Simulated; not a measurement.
# CdAu: relaxation and properties

One table from this session's results is given with a row withheld; the runs are named, their logs left out.

The COD cell was measured well above room temperature, so it is larger than a cold one.

Computed with an electronic-structure code (DFT r2SCAN, scalar-relativistic, plane waves, PAW, unless a step's input says otherwise).

## The system as given

Symmetry: Pm-3m, No. 221, cubic system. The conventional cell has a = 3.340 Å, b = 3.340 Å, c = 3.340 Å, α = 90.00°, β = 90.00°, γ = 90.00°. Cd (site symmetry m-3m) has 8 Au at 2.89 Å in its first shell of neighbours. Au (site symmetry m-3m) is surrounded by 8 Cd at 2.89 Å.

Coordinates:

```xyz
2
Lattice="3.3400 0.0000 0.0000 0.0000 3.3400 0.0000 0.0000 0.0000 3.3400" Properties=species:S:1:pos:R:3 pbc="T T T"
Cd    1.6700    1.6700    1.6700
Au    0.0000    0.0000    0.0000
```

The structure comes from the Crystallography Open Database.

Set-up of the first run:

(A quick probe on a coarse mesh, which set the mesh and smearing, is not shown.)

Contents of input.yaml:

```yaml
crystal:
  lattice:
    - [3.34, 0.0, 0.0]
    - [0.0, 3.34, 0.0]
    - [0.0, 0.0, 3.34]
  atoms:
    - { symbol: Cd, position: [0.5, 0.5, 0.5] }
    - { symbol: Au, position: [0.0, 0.0, 0.0] }
basis:
  ecutwfc: 500
kpoints:
  mp_grid: { grid: [12, 12, 12] }
hamiltonian:
  xc: r2scan
scf:
  occupations: { method: gaussian, width: 0.1 }
output:
  forces: true
  stress: true
  eigenvalues: true
relax:
  adjacent_minimum: "off"
  f_tol: 0.005
  max_steps: 80
  cell: { stress_tol: 0.05 }
```

Command:

```bash
> dft run input.yaml --threads 1 --pin off --max-ram 2560MiB --backend cpu --events-out ev --progress --plain --runs-dir out
```

Steps of the session up to this table: Full relaxation; Static run: bands, density of states and charges; The cell as listed, for comparison; Point at V/V0 = 0.97; Point at V/V0 = 1.03; The cell scaled to 0.94 of its volume; Volume × 1.06; The cell scaled to 0.91 of its volume; The cell scaled to 1.10 of its volume; Volume × 0.88.

One table of the session follows, with a row left open; its other results are not shown here.

It belongs to the step «Fit of the equation of state». 

```
volume (Å³/atom)  energy above the lowest point (meV/atom)  pressure (GPa)
          16.580                                     117.2           19.27
          17.145                                      60.8           12.90
          17.711                                      24.9            7.69
          18.276                                       5.7            3.43
          18.841                                       0.0           -0.03
          19.406                                       5.3           -2.85
          19.971                                         ?               ?
          20.725                                      49.7           -7.58
```

Estimate the missing values for volume (Å³/atom) = 19.971.

Worked estimate for «energy above the lowest point (meV/atom)». A straight line through the neighbours (19.406, 5.3) and (20.725, 49.7) gives 5.3 + (49.7 − 5.3) × (19.971 − 19.406) / (20.725 − 19.406) = 24.3; a parabola fitted to 3 rows on both sides gives 18.8.

The run gave: energy above the lowest point (meV/atom): 19.5; pressure (GPa): -5.16. In «energy above the lowest point (meV/atom)» the line misses by +4.8 and the parabola by -0.7.

Wall time of the runs with 2 atoms in the input, where recorded: r2SCAN single point (10 runs), 2.9 to 33 s each; r2SCAN cell relaxation, 39 s. They ran on one thread of Arm Neoverse V2. Each time covers all that its run computed. The hosts were shared with other jobs. The program was a development build.
